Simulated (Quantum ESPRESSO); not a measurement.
Runs of Quantum ESPRESSO 7.5 on PbO (Litharge). Symmetry: P4/nmm, No. 129, tetragonal system. Conventional cell: a = 3.990 Å, b = 3.990 Å, c = 5.010 Å, α = 90.00°, β = 90.00°, γ = 90.00°. Pb (site symmetry 4mm) is surrounded by 4 O at 2.33 Å. O (site symmetry -4m2) has 4 Pb at 2.33 Å as nearest neighbours. 

```tsv
task	level	potentials or basis	cell	most ionic steps	forc conv thr	etot conv thr	ion dynamics	cell dynamics	gap on the mesh (eV)	pressure (GPa)	largest force (eV/Å)
relaxation of cell and atoms	revPBE	PseudoDojo 0.4.1 SR PBE standard	relaxed to 0.3 kbar	40	0.0004 Ry/bohr	1e-05 Ry	bfgs	bfgs	1.80	0.3	-
band structure	LDA	PseudoDojo 0.4.1 SR LDA standard	as given	-	-	-	-	-	1.38	(b)	0.55
relaxation of cell and atoms	PBE	PseudoDojo 0.4.1 SR PBE standard	relaxed to 0.3 kbar	40	0.0004 Ry/bohr	1e-05 Ry	bfgs	bfgs	1.79	0.1	-
band structure	PBE	PseudoDojo 0.4.1 SR PBE standard	as given	-	-	-	-	-	1.40	(a)	(c)
```

Alike in all rows: no spin polarisation; k mesh 7 × 7 × 6; cutoff (eV) 1143; smearing fermi-dirac 0.05 eV.

Estimate the missing entries.

(a) 3.5; (b) -3.3; (c) 0.07.

Caveats: spin-orbit coupling is left out, which as a rule narrows the gap of such compounds by several tenths of an eV; an odd mesh through Γ misses points on the zone boundary, where band edges often lie (some runs); the mesh misses the band edges, which the band path finds closer together (some runs); the potentials were made for another functional, which shifts forces and pressure (some runs).

A k mesh can miss the band edges, and the runs leave out spin-orbit coupling on Pb.

Wall-clock times with 4 atoms in the input: PBE band structure, 3.3 min; LDA band structure, 3.3 min; PBE cell relaxation, 22 min; revPBE cell relaxation, 24 min. They ran on one thread of AMD EPYC 7B13 (Zen 3) or Intel Xeon at 2.6 GHz (Ice Lake). Launch command of the longest: `OMP_NUM_THREADS=1 pw.x -in pw.in > pw.out`. This isn't a like-for-like benchmark. The hosts were shared with other jobs, which can slow a run.
